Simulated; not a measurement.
Calculated Ca-43 NMR of the central transition for Ca2BN2Cl

Cell: a Materials Project structure (computed, not necessarily an observed phase), taken as it stands.

Space group Pnma (No. 62); a = 11.7307, b = 3.9204, c = 9.0446 Å.

| site | Wyckoff | site symmetry | x | y | z |
| --- | --- | --- | --- | --- | --- |
| Ca1 | 4c | .m. | 0.5902 | 0.2500 | 0.8916 |
| Ca5 | 4c | .m. | 0.8297 | 0.7500 | 0.9493 |
| B | 4c | .m. | 0.1655 | 0.7500 | 0.3182 |
| N13 | 4c | .m. | 0.7129 | 0.7500 | 0.3165 |
| N16 | 4c | .m. | 0.1224 | 0.7500 | 0.4572 |
| Cl | 4c | .m. | 0.0612 | 0.7500 | 0.8474 |

One atom of each set is listed.

Method: Kohn–Sham DFT, PBE, plane waves and PAW, scalar-relativistic, 420 eV cutoff, Γ-centred 3×7×3 k-points, Fermi–Dirac smearing 0.02 eV.

Ca-43 has I = 7/2 and Q = -40.80 mb (Pyykkö 2018); at 35.2 T its Larmor frequency is ν₀ = 101.0 MHz. Only the quadrupole interaction is simulated: positions count from each site's isotropic chemical shift, and J coupling is left out, as are shift anisotropy and dipolar coupling, which fast spinning averages.

Question: Give C_Q, η, the quadrupolar product P_Q = |C_Q|(1 + η²/3)^½, the second-order isotropic shift and the breadth of the pattern (fast magic-angle spinning) for each Ca site.

Answer: 

| site | first shell | C_Q (MHz) | η | P_Q (MHz) | δ_QIS (ppm) | breadth (kHz) |
| --- | --- | --- | --- | --- | --- | --- |
| Ca1 | 4 N at 2.41–2.56 Å, 2 Cl at 2.94 Å | -3.05 | 0.78 | 3.34 | -2.79 | 0.640 |
| Ca5 | 3 N at 2.35–2.57 Å, 3 Cl at 2.87–2.98 Å; also 1 B at 2.85 Å | 3.32 | 0.39 | 3.40 | -2.89 | 0.676 |

δ_QIS = −(ν_Q²/30ν₀²)[I(I+1) − 3/4](1 + η²/3) × 10⁶ ppm with ν_Q = 3|C_Q|/[2I(2I−1)]; it falls as 1/B₀² in ppm, and the breadth as 1/B₀ in kHz.

The run behind this (24 atoms in its input) took 41 s (wall time) on one thread of Intel Xeon 6975P-C (Granite Rapids). Command: `dft run input.yaml --threads 1 --pin off --max-ram 2560MiB --backend cpu --events-out ev --progress --plain --runs-dir out`. The host was shared, and the program was a development build.
